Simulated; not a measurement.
Space group P-3m1 (No. 164). a = 3.584 Å, b = 3.584 Å, c = 4.838 Å, α = 90.00°, β = 90.00°, γ = 120.00°
```
atom site symmetry x y z
  Ca    1a      -3m.  0.0000  0.0000  0.0000
   H    2d       3m.  0.3333  0.6667  0.5647
   O    2d       3m.  0.3333  0.6667  0.7636
```

Equation of state of this CaH2O2 structure (not necessarily the ground state), with shape and atoms relaxed at each volume where symmetry leaves them free. The calculation used DFT r2SCAN, scalar-relativistic, plane waves, PAW.

Settings: cutoff 500 eV, Γ-centred mesh 9×9×6 on the computed 5-atom cell, Gaussian smearing of 0.02 eV; no spin polarisation.

```
V (Å³/atom) E − E(largest V) (meV/atom) P (GPa) gap on mesh (eV)
     10.116                         1.59     2.66              5.16
     10.439                        -2.18     1.17              5.03
     10.762                        -3.30    -0.01              4.90
     11.085                        -2.39    -0.86              4.79
     11.408                         0.00    -1.46              4.68
```

Task: Fit a third-order Birch–Murnaghan equation to E(V).

Result: V0 = 10.76 Å³/atom, B0 = 33 GPa, B0' = 8.7.

Cost: 5 runs of about 3.2 core-minutes in all, on AMD EPYC 7R43 (Zen 3) (shared hosts).